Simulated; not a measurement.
**KI: elastic constants**

Aim: the elastic tensor from the stress of slightly strained cells, and the moduli that follow. Runs: cell and atoms relaxed (PAW); reference run (PAW and LAPW).

Program: an electronic-structure code. Level of theory: DFT r²SCAN, frozen-core PAW and all-electron LAPW, scalar-relativistic unless said. These are calculated values, not measurements.

**1. Starting point**

Symmetry: Fm-3m, No. 225, cubic system. The conventional cell has a = 7.066 Å, b = 7.066 Å, c = 7.066 Å, α = 90.00°, β = 90.00°, γ = 90.00°. K (site symmetry m-3m) is surrounded by 6 I at 3.53 Å. Around I (site symmetry m-3m) lie 6 K at 3.53 Å.

Coordinates:

```
CELL_PARAMETERS angstrom
0.00000 3.53277 3.53277
3.53277 0.00000 3.53277
3.53277 3.53277 0.00000
ATOMIC_POSITIONS crystal
K 0.00000 0.00000 0.00000
I 0.50000 0.50000 0.50000
```

Cartesian axes are those of the input's lattice vectors. The structure goes back to a database entry.

**2. Cell and atoms relaxed, PAW**

The input, input.yaml:

```yaml
crystal:
  lattice:
    - [0.0, 3.532775, 3.532775]
    - [3.532775, 0.0, 3.532775]
    - [3.532775, 3.532775, 0.0]
  atoms:
    - { symbol: K, position: [0.0, 0.0, 0.0] }
    - { symbol: I, position: [0.5, 0.5, 0.5] }
kpoints:
  mp_grid: { grid: [10, 10, 10] }
scf:
  occupations: { method: fermi_dirac, width: 0.1 }
hamiltonian:
  xc: r2scan
  pseudopotentials: { kind: paw }
relax:
  f_tol: 0.002
  max_steps: 80
  cell: {}
output:
  forces: true
  stress: true
```

Started as:

```console
> dft run input.yaml --threads 1 --pin off --max-ram 2560MiB --backend cpu --events-out ev --progress --plain --runs-dir out
```

The program printed:

```text
Engine: dft
Pseudopotentials: kind: paw
Pseudopotential: K, paw, valence charge 9, recommended cutoff 500 eV (meta_gga), K.paw
Pseudopotential: I, paw, valence charge 17, recommended cutoff 500 eV (meta_gga), I.paw
Functional definition: r2SCAN
  parameter k0 = 0.174
  parameter k1 = 0.065
  parameter a1 = 4.9479
  exchange = r2scan_x(k0 = k0, k1 = k1, a1 = a1)
  correlation = r2scan_c
Crystal: 2 atoms, lattice volume = 88.182 Å³
Basis set: ecut = 500 eV, 2229 PW (Γ), exchange–correlation on 160×160×160 points (64 copies of the dense FFT grid, shifted against one another)
Bands: 17, of which v1, the nominal top of the filled ones, is band 13 counted from 1 (12 counted from 0)
Symmetry: 48 space group operations
Space group: Fm-3m (ITA 225), of the structure as read, at distance tolerance 4.5e-5 Å
k-points: 47 of 1000
Non-local potential: K, projectors of the file, l = 0: 3, l = 1: 2, l = 2: 2
Non-local potential: I, projectors of the file, l = 0: 2, l = 1: 2, l = 2: 2, l = 3: 2
PAW form: soft (Blöchl's): semilocal exchange-correlation on the pseudo side does not see the compensation charge
PAW frozen core: K, regenerated for the run's functional (the file was generated under x = pbe(κ = 0.804, μ = 0.2195149727645171), c = pbe(β = 0.06672455060314922))
PAW frozen core: I, regenerated for the run's functional (the file was generated under x = pbe(κ = 0.804, μ = 0.2195149727645171), c = pbe(β = 0.06672455060314922))
PAW one-centre angular grid: K, 302 points (default); XC on 160 Gauss nodes
PAW one-centre angular grid: I, 590 points (default); XC on 160 Gauss nodes
Initial density: superposition of atomic densities (neutral atoms: chi_scale 0, normalization atom), corrected by the library's trained network
Initial wavefunctions: pseudopotential atomic-orbital guess
Functional: x = r2scan, c = r2scan; τ floored in thin density (d = 2e-4 eV/Å³)
SCF iter   1: F=—  HF=-9073.911903 eV  |F-HF|=—  |Δ(HF+E_count)|=         —  Δρ=2.51e-3  dr2=3.53e-3  dr2_τ=6.52e-4  ethr=1.77e-3  ⟨swp⟩=6.4  Hψ=4711  notcnv=0
preconditioner: auto → none  [insulator: Δε(μ)=4.633 eV  Ē_g=14.558 eV  σ=0.100 eV  W_gap=1.00  n_scr=14 (ndim 8)  ℏωp=14.8 eV  f_vac=0.140  D(μ)=0.00/eV (n_scr^D=0)  ε∞_Penn≈2.0]
SCF iter   2: F=—  HF=-9073.920823 eV  |F-HF|=—  |Δ(HF+E_count)|=   8.92e-3  Δρ=9.81e-4  dr2=3.82e-4  dr2_τ=4.30e-5  ethr=1.36e-5  ⟨swp⟩=2.3  Hψ=1865  notcnv=0
SCF iter   3: F=—  HF=-9073.920981 eV  |F-HF|=—  |Δ(HF+E_count)|=   1.58e-4  Δρ=2.38e-4  dr2=2.29e-5  dr2_τ=4.37e-6  ethr=1.47e-6  ⟨swp⟩=2.0  Hψ=1410  notcnv=0
SCF iter   4: F=—  HF=-9073.921006 eV  |F-HF|=—  |Δ(HF+E_count)|=   2.48e-5  Δρ=9.02e-5  dr2=1.21e-5  dr2_τ=5.31e-7  ethr=8.79e-8  ⟨swp⟩=2.0  Hψ=1410  notcnv=0
SCF iter   5: F=—  HF=-9073.921001 eV  |F-HF|=—  |Δ(HF+E_count)|=   4.78e-6  Δρ=1.24e-5  dr2=2.07e-7  dr2_τ=9.28e-9  ethr=4.67e-8  ⟨swp⟩=2.0  Hψ=1410  notcnv=0
SCF iter   6: F=-9073.921001 eV  HF=-9073.921001 eV  |F-HF|=7.49e-9  |Δ(HF+E_count)|=   1.75e-8  Δρ=2.86e-6  dr2=8.93e-9  dr2_τ=4.47e-10  ethr=3.85e-10  ⟨swp⟩=5.0  Hψ=2736  notcnv=0
SCF 1 converged in 6 iterations: F = -9073.921001 eV  dr2 = 8.93e-9
relax step   1: F+E_penalty+E_count = -9073.92100090 eV  Δ(F+E_penalty+E_count) = +0.000e0 eV  max|allowed force component| = 3.241e-29 eV/Å  Δτ_max = 0.0000 Å  P = +0.145 GPa  Ω = 88.182 Å³  (6 SCF iters, dr2 threshold 1.00e-7 eV, accepted)
Crystal: 2 atoms, lattice volume = 88.601 Å³
Initial density: handed on by an earlier stage of this run
Initial wavefunctions: those handed on with the density
iter 1 solved again at ethr=4.37e-8 eV; its pass at ethr=3.10e-3 eV (dr2=1.14e-5 eV) is discarded
SCF iter   1: F=—  HF=-9073.920965 eV  |F-HF|=—  |Δ(HF+E_count)|=         —  Δρ=9.71e-5  dr2=2.36e-5  dr2_τ=1.55e-4  ethr=4.37e-8  ⟨swp⟩=3.0  Hψ=5397  notcnv=0
automatic band count: iteration 1 solves 16 bands in place of 17: the levels show a gap, and the empty bands left out lie too high to hold charge; the band table lists the bands solved (type scf.n_extra_bands for more)
eigensolver tolerance schedule calibrated: the retry pair's looser diagonalisation under-reported the residual by θ = 0.52 (0.11/decade); ethr = c·dr2/N_el runs at the constant in force after the calibration composes with the one it found (an armed cap, an earlier calibration), c = 8.8e-2
preconditioner: auto → none  [insulator: Δε(μ)=4.598 eV  Ē_g=14.141 eV  σ=0.100 eV  W_gap=1.00  n_scr=14 (ndim 8)  ℏωp=14.8 eV  f_vac=0.144  D(μ)=0.00/eV (n_scr^D=0)  ε∞_Penn≈2.1]
SCF iter   2: F=—  HF=-9073.921263 eV  |F-HF|=—  |Δ(HF+E_count)|=   2.98e-4  Δρ=4.81e-5  dr2=3.64e-6  dr2_τ=1.33e-7  ethr=4.37e-8  ⟨swp⟩=2.9  Hψ=1633  notcnv=0
SCF iter   3: F=—  HF=-9073.921262 eV  |F-HF|=—  |Δ(HF+E_count)|=   1.10e-6  Δρ=1.99e-5  dr2=4.35e-7  dr2_τ=2.81e-8  ethr=1.23e-8  ⟨swp⟩=2.0  Hψ=1088  notcnv=0
SCF iter   4: F=-9073.921262 eV  HF=-9073.921262 eV  |F-HF|=5.11e-9  |Δ(HF+E_count)|=   2.70e-8  Δρ=5.46e-6  dr2=3.14e-8  dr2_τ=5.16e-9  ethr=1.78e-10  ⟨swp⟩=3.5  Hψ=3102  notcnv=0
SCF 2 converged in 4 iterations: F = -9073.921262 eV  dr2 = 3.14e-8
relax step   2: F+E_penalty+E_count = -9073.92126211 eV  Δ(F+E_penalty+E_count) = -2.612e-4 eV  max|allowed force component| = 1.210e-29 eV/Å  Δτ_max = 0.0000 Å  P = +0.083 GPa  Ω = 88.601 Å³  energy of the carried Pulay correction = -3.799e-5 eV  (4 SCF iters, dr2 threshold 5.27e-8 eV, accepted)
Crystal: 2 atoms, lattice volume = 89.173 Å³
iter 1 solved again at ethr=8.37e-8 eV; its pass at ethr=3.10e-3 eV (dr2=2.18e-5 eV) is discarded
SCF iter   1: F=—  HF=-9073.920800 eV  |F-HF|=—  |Δ(HF+E_count)|=         —  Δρ=1.35e-4  dr2=4.48e-5  dr2_τ=2.85e-4  ethr=8.37e-8  ⟨swp⟩=3.0  Hψ=5389  notcnv=0
automatic band count: iteration 1 solves 16 bands in place of 17: the levels show a gap, and the empty bands left out lie too high to hold charge; the band table lists the bands solved (type scf.n_extra_bands for more)
eigensolver tolerance schedule calibrated: the retry pair's looser diagonalisation under-reported the residual by θ = 0.51 (0.11/decade); ethr = c·dr2/N_el runs at the constant in force after the calibration composes with the one it found (an armed cap, an earlier calibration), c = 7.9e-2
preconditioner: auto → none  [insulator: Δε(μ)=4.582 eV  Ē_g=14.128 eV  σ=0.100 eV  W_gap=1.00  n_scr=14 (ndim 8)  ℏωp=14.7 eV  f_vac=0.148  D(μ)=0.00/eV (n_scr^D=0)  ε∞_Penn≈2.1]
SCF iter   2: F=—  HF=-9073.921364 eV  |F-HF|=—  |Δ(HF+E_count)|=   5.65e-4  Δρ=6.72e-5  dr2=7.02e-6  dr2_τ=2.56e-7  ethr=8.37e-8  ⟨swp⟩=2.7  Hψ=1521  notcnv=0
SCF iter   3: F=—  HF=-9073.921363 eV  |F-HF|=—  |Δ(HF+E_count)|=   1.45e-6  Δρ=2.77e-5  dr2=8.63e-7  dr2_τ=5.44e-8  ethr=2.13e-8  ⟨swp⟩=2.0  Hψ=1106  notcnv=0
SCF iter   4: F=—  HF=-9073.921363 eV  |F-HF|=—  |Δ(HF+E_count)|=   3.96e-8  Δρ=8.17e-6  dr2=6.87e-8  dr2_τ=1.11e-8  ethr=2.62e-9  ⟨swp⟩=2.0  Hψ=1128  notcnv=0
SCF iter   5: F=-9073.921363 eV  HF=-9073.921363 eV  |F-HF|=5.33e-9  |Δ(HF+E_count)|=   3.80e-8  Δρ=3.32e-6  dr2=1.11e-8  dr2_τ=3.27e-10  ethr=5.29e-11  ⟨swp⟩=4.9  Hψ=2670  notcnv=0
SCF 3 converged in 5 iterations: F = -9073.921363 eV  dr2 = 1.11e-8
relax step   3: F+E_penalty+E_count = -9073.92136278 eV  Δ(F+E_penalty+E_count) = -1.007e-4 eV  max|allowed force component| = 9.414e-29 eV/Å  Δτ_max = 0.0000 Å  P = +0.002 GPa  Ω = 89.173 Å³  energy of the carried Pulay correction = -8.955e-5 eV  (5 SCF iters, dr2 threshold 1.74e-8 eV, accepted)
Initial wavefunctions: pseudopotential atomic-orbital guess (no wavefunctions were taken with the density)
iter 1 solved again at ethr=2.94e-7 eV; its pass at ethr=3.10e-3 eV (dr2=7.65e-5 eV) is discarded
SCF iter   1: F=—  HF=-9073.921376 eV  |F-HF|=—  |Δ(HF+E_count)|=         —  Δρ=9.24e-5  dr2=1.59e-7  dr2_τ=5.89e-8  ethr=2.94e-7  ⟨swp⟩=3.0  Hψ=6772  notcnv=0
preconditioner: auto → none  [insulator: Δε(μ)=4.583 eV  Ē_g=14.531 eV  σ=0.100 eV  W_gap=1.00  n_scr=14 (ndim 8)  ℏωp=14.7 eV  f_vac=0.146  D(μ)=0.00/eV (n_scr^D=0)  ε∞_Penn≈2.0]
SCF iter   2: F=—  HF=-9073.921482 eV  |F-HF|=—  |Δ(HF+E_count)|=   1.06e-4  Δρ=4.61e-5  dr2=3.77e-8  dr2_τ=8.19e-7  ethr=6.12e-10  ⟨swp⟩=3.0  Hψ=1504  notcnv=0
SCF iter   3: F=—  HF=-9073.921456 eV  |F-HF|=—  |Δ(HF+E_count)|=   2.61e-5  Δρ=4.96e-6  dr2=6.08e-9  dr2_τ=8.63e-9  ethr=1.45e-10  ⟨swp⟩=2.0  Hψ=1182  notcnv=0
SCF iter   4: F=—  HF=-9073.921455 eV  |F-HF|=—  |Δ(HF+E_count)|=   2.76e-7  Δρ=6.28e-7  dr2=3.06e-10  dr2_τ=8.88e-11  ethr=2.34e-11  ⟨swp⟩=2.0  Hψ=1124  notcnv=0
SCF iter   5: F=-9073.921455 eV  HF=-9073.921455 eV  |F-HF|=4.00e-11  |Δ(HF+E_count)|=   2.06e-9  Δρ=1.23e-7  dr2=1.11e-11  dr2_τ=1.60e-12  ethr=1.00e-12  ⟨swp⟩=5.0  Hψ=3948  notcnv=0
SCF 4 converged in 5 iterations: F = -9073.921455 eV  dr2 = 1.11e-11
relax step   4: F+E_penalty+E_count = -9073.92145548 eV  Δ(F+E_penalty+E_count) = -9.270e-5 eV  max|allowed force component| = 1.367e-28 eV/Å  Δτ_max = 0.0000 Å  P = +0.003 GPa  Ω = 89.173 Å³  stress off target by 2.79e-3 GPa  SCF on the basis re-selected at this cell (its energy is not comparable with the rows above)  (5 SCF iters)
basis re-selected at this cell: Δ(F+E_penalty+E_count) = -9.270e-5 eV, ΔP = +0.001 GPa vs the last step (what re-selecting the basis moved, of the pressure what is left beyond the Pulay correction that the steps carried, after the strain that the cell walked since its last selection, with what the two solves' SCF thresholds leave and, on support functions, any second-order correction that the steps lacked; it is no measure of the basis error at this ecutwfc). This SCF's stress stands 2.79e-3 GPa from its target on what of the cell is left free (relax.cell.stress_tol is 5.00e-2 GPa) and its largest allowed force component is 1.37e-28 eV/Å (relax.f_tol is 2.00e-3 eV/Å): within both
SCF converged after 5 iterations
Free energy (F): -9073.921455 eV
Harris-Foulkes:  -9073.921455 eV  (|F-HF|=4.00e-11)
Internal energy: -9073.921455 eV  (E = F + TS)
E sigma→0 (E₀):  -9073.921455 eV
Fermi energy:    4.336526 eV
--- Per-component energies (eV) ---
  E_band       = -545.901699
  E_kinetic    = 442.624477
  E_local      = -2841.565180  (includes V_loc(G=0)·N_el)
  E_nonlocal   = -77.389850
  E_hartree    = 1345.793848
  E_xc         = -255.012989
  E_vxc        = -326.321577  (∫ρ·V_xc dr)
  E_paw        = -5627.510720  (= ΣΔE_a)
  E_vpaw       = -454.362387  (= ΣTr[D̂ρ^β])
  E_aug_tail   = -0.000036  (compensation charges beyond the density's cutoff)
  E_vtau       = 19.525210  (kinetic-family band-sum trace: ∫τ·v_τ [+ j·A + Jᵃ·Aᵃ] dr)
  E_ewald      = -2060.737874
  E_core_change = -0.123132  (= ΣΔE_core)
  E_smearing   = -0.000000  (= −TS)
  E_closure    = 0.000000  (closes the sum)
  Σ components = -9073.921455   (vs F -9073.921455, Δ=0.00e0)
--- Forces (eV/Å), atoms counted from 1 ---
  atom   1  K     -0.00000000     0.00000000     0.00000000
  atom   2  I      0.00000000     0.00000000    -0.00000000
  max |Σ_I F_I| component: 2.65e-28 eV/Å
--- Stress (GPa, compression-positive) ---
        0.002787       0.000000      -0.000000
       -0.000000       0.002787      -0.000000
       -0.000000      -0.000000       0.002787
  P = ⅓ Tr σ = 0.0028 GPa (0.028 kbar)
--- Relaxed structure (3 steps of the walk, 3 accepted, 1 SCFs on fresh bases) ---
  F+E_penalty+E_count = -9073.92145548 eV   max|allowed force component| = 1.367e-28 eV/Å   (the final SCF, on the basis selected at the relaxed cell)
  cell:  # Å, volume = 89.1731 Å³
    - [7.324524145983327e-34, 3.545965846926837, 3.545965846926837]
    - [3.545965846926837, 4.904222430357922e-34, 3.545965846926837]
    - [3.545965846926837, 3.545965846926837, -8.916901057567281e-35]
  atoms:
    - { symbol: K, position: [-7.808290681279647e-37, 5.678756857084112e-37, 7.098446073875563e-37] }
    - { symbol: I, position: [0.49999999999999994, 0.49999999999999994, 0.49999999999999994] }
```

It took 33 s on 1 thread of Arm Neoverse V1, shared host; peak memory 0.68 GiB.

The steps of the relaxation:

```tsv
step	energy from step 1 (eV/cell)	largest force component (eV/Å)	pressure (GPa)	volume (Å³)
1	0.0000	0.0000	0.15	88.18
2	-0.0003	0.0000	0.08	88.60
3	-0.0004	0.0000	0.00	89.17
4	-0.0005	0.0000	0.00	89.17
```

Step 1 is the start. Step 4 repeats the geometry before on a plane-wave basis chosen anew for that cell, so the energy can jump there without any move; the table keeps such jumps.

| input's cell | before | after | change |
| --- | --- | --- | --- |
| a (Å) | 4.996 | 5.015 | +0.4 % |
| b (Å) | 4.996 | 5.015 | +0.4 % |
| c (Å) | 4.996 | 5.015 | +0.4 % |
| volume (Å³/atom) | 44.09 | 44.59 | +1.1 % |

**3. Reference run, PAW**

The input, input.yaml:

```yaml
crystal:
  lattice:
    - [0.0, 3.54596584693, 3.54596584693]
    - [3.54596584693, 0.0, 3.54596584693]
    - [3.54596584693, 3.54596584693, 0.0]
  atoms:
    - { symbol: K, position: [0.0, 0.0, 0.0] }
    - { symbol: I, position: [0.5, 0.5, 0.5] }
kpoints:
  mp_grid: { grid: [6, 6, 6] }
scf:
  occupations: { method: fixed }
hamiltonian:
  xc: r2scan
  pseudopotentials: { kind: paw }
elastic:
  mode: relaxed_ion
  stencil: two_point
  amplitude: 0.005
```

Started as:

```console
> dft run input.yaml --threads 1 --pin off --max-ram 2560MiB --backend cpu --events-out ev --progress --plain --runs-dir out
```

The program printed, cut to the lines that bear on the results:

```text
[...]
[... 4 set-up lines as earlier in the session ...]
[...]
Crystal: 2 atoms, lattice volume = 89.173 Å³
Basis set: ecut = 500 eV, 2229 PW (Γ), exchange–correlation on 160×160×160 points (64 copies of the dense FFT grid, shifted against one another)
Bands: 17, of which v1, the nominal top of the filled ones, is band 13 counted from 1 (12 counted from 0)
[... 2 set-up lines as earlier in the session ...]
k-points: 16 of 216
[...]
SCF iter   1: F=—  HF=-9073.912546 eV  |F-HF|=—  |Δ(HF+E_count)|=         —  Δρ=2.48e-3  dr2=3.49e-3  dr2_τ=6.40e-4  ethr=1.77e-3  ⟨swp⟩=5.1  Hψ=1302  notcnv=0  defer=28
[...]
  moduli (Voigt/Reuss/Hill, GPa): K = 12.41/12.41/12.41   G = 7.77/5.50/6.64   E = 16.90   ν = 0.273
  mechanically stable: yes (min eigenvalue of sym C = 3.94 GPa)
  strain η (Voigt 11):  stress-route row diagonal C_11 = 30.42 GPa, energy-path curvature d²(F+E_count+ΔE)/dδ²/Ω₀ = 30.40 GPa
         δ    σ_11 (GPa)             F (eV)   n_scf  n_hpsi   n_pw
    -5.000e-3      -0.1603       -9073.9212206       8   10294   2272   relax 0 steps, max|allowed force component| 4.63e-30 eV/Å
     5.000e-3       0.1438       -9073.9212486       7    8601   2294   relax 0 steps, max|allowed force component| 1.11e-29 eV/Å
  strain η (Voigt 23):  stress-route row diagonal C_44 = 3.94 GPa, energy-path curvature d²(F+E_count+ΔE)/dδ²/Ω₀ = 3.94 GPa
         δ    σ_23 (GPa)             F (eV)   n_scf  n_hpsi   n_pw
    -5.000e-3      -0.0197       -9073.9214202       9   17786   2295   relax 0 steps, max|allowed force component| 1.95e-29 eV/Å
     5.000e-3       0.0197       -9073.9214202       6   12200   2295   relax 0 steps, max|allowed force component| 7.57e-29 eV/Å
```

Run time: 46 s. Hardware: 1 thread of Arm Neoverse V1, shared host; peak memory 0.68 GiB.

C in GPa (Voigt order xx, yy, zz, yz, xz, xy):

```
30.4  3.4  3.4  0.0  0.0  0.0
 3.4 30.4  3.4  0.0  0.0  0.0
 3.4  3.4 30.4  0.0  0.0  0.0
 0.0  0.0  0.0  3.9  0.0  0.0
 0.0  0.0  0.0  0.0  3.9  0.0
 0.0  0.0  0.0  0.0  0.0  3.9
```

**4. Reference run, LAPW**

input.yaml, as its differences from that of step 3:

```diff
@@ -14,3 +14,3 @@
   xc: r2scan
-  pseudopotentials: { kind: paw }
+  pseudopotentials: { kind: all_electron, lapw: { basis_error: 0.0005 } }
 elastic:
```

Started as:

```console
> dft run input.yaml --threads 1 --pin off --max-ram 2560MiB --backend cpu --events-out ev --progress --plain --runs-dir out
```

The program printed, cut to the lines that bear on the results:

```text
LAPW: plane waves up to 5.953 Å⁻¹, error target 5.0e-4 eV per atom; small_component_spin mean_spin; K in spheres of 1.678 Å, 9 of its electrons in bands, Dirac shells []; I in spheres of 1.762 Å, 25 of its electrons in bands, Dirac shells [] (how accurate: [...]
Pseudopotentials: kind: all_electron
Pseudopotential: K, LAPW, valence charge 9, lapw/all_electron/scalar/gaussian/K, Koelling and Harmon's equation, gaussian nucleus
Pseudopotential: I, LAPW, valence charge 25, lapw/all_electron/scalar/gaussian/I, Koelling and Harmon's equation, gaussian nucleus
[... 1 set-up line as earlier in the session ...]
[...]
davidson cushion auto → on  (no smearing: the cushion is to keep the highest requested band from converging to the state above it; pin scf.eigensolver.cushion to override)
Crystal: 2 atoms, lattice volume = 89.173 Å³
[...]
  where every solve meets its electron count the energy-path curvature estimates C_jj along a normal strain and C_jj − ¼(σ⁰_aa + σ⁰_bb) along a shear (ab), closely only under elastic.basis: deformed
  strain η (Voigt 11):  stress-route row diagonal C_11 = 30.40 GPa, energy-path curvature d²(F+E_count)/dδ²/Ω₀ = 30.39 GPa
         δ    σ_11 (GPa)             F (eV)   n_scf  n_hpsi   n_pw
    -5.000e-3      -0.1559     -210061.1124557       8   22634    332   relax 0 steps, max|allowed force component| 2.65e-31 eV/Å
     5.000e-3       0.1481     -210061.1124568       8   22578    332   relax 0 steps, max|allowed force component| 1.23e-31 eV/Å
  strain η (Voigt 23):  stress-route row diagonal C_44 = 3.97 GPa, energy-path curvature d²(F+E_count)/dδ²/Ω₀ = 3.97 GPa
         δ    σ_23 (GPa)             F (eV)   n_scf  n_hpsi   n_pw
    -5.000e-3      -0.0198     -210061.1126401       7   31880    332   relax 0 steps, max|allowed force component| 2.47e-31 eV/Å
     5.000e-3       0.0198     -210061.1126401       7   32013    332   relax 0 steps, max|allowed force component| 1.53e-30 eV/Å
```

It took 52 s on 1 thread of Arm Neoverse V1, shared host; peak memory 0.39 GiB.

C in GPa (Voigt order xx, yy, zz, yz, xz, xy):

```
30.4  3.4  3.4  0.0  0.0  0.0
 3.4 30.4  3.4  0.0  0.0  0.0
 3.4  3.4 30.4  0.0  0.0  0.0
 0.0  0.0  0.0  4.0  0.0  0.0
 0.0  0.0  0.0  0.0  4.0  0.0
 0.0  0.0  0.0  0.0  0.0  4.0
```

**5. Side by side**

| run | C11 | C12 | C44 | K | G | E | Poisson ratio |
| --- | --- | --- | --- | --- | --- | --- | --- |
| ions relaxed, PAW | 30.4 | 3.4 | 3.9 | 12.4 | 6.6 | 16.9 | 0.273 |
| ions relaxed, LAPW | 30.4 | 3.4 | 4.0 | 12.4 | 6.7 | 16.9 | 0.272 |

Constants and moduli in GPa; K, G and E are Hill averages.

**6. Summary of results**

```
                           quantity          value
                          C11 (PAW)         30 GPa
                          C12 (PAW)          3 GPa
                          C44 (PAW)          4 GPa
    bulk, shear and Young's modulus  12, 7, 17 GPa
Debye temperature from sound speeds          131 K
         universal anisotropy index           2.06
```

In words: All eigenvalues are positive, so the crystal is mechanically stable; by PAW K = 12 and G = 7 GPa, K/G = 1.87, on the ductile side of Pugh's rough line at 1.75, which was drawn for metals. Young's modulus runs from 11 to 30 GPa with direction. Cautions: frozen-core PAW files fitted under PBE, their cores solved anew for the functional of the run.
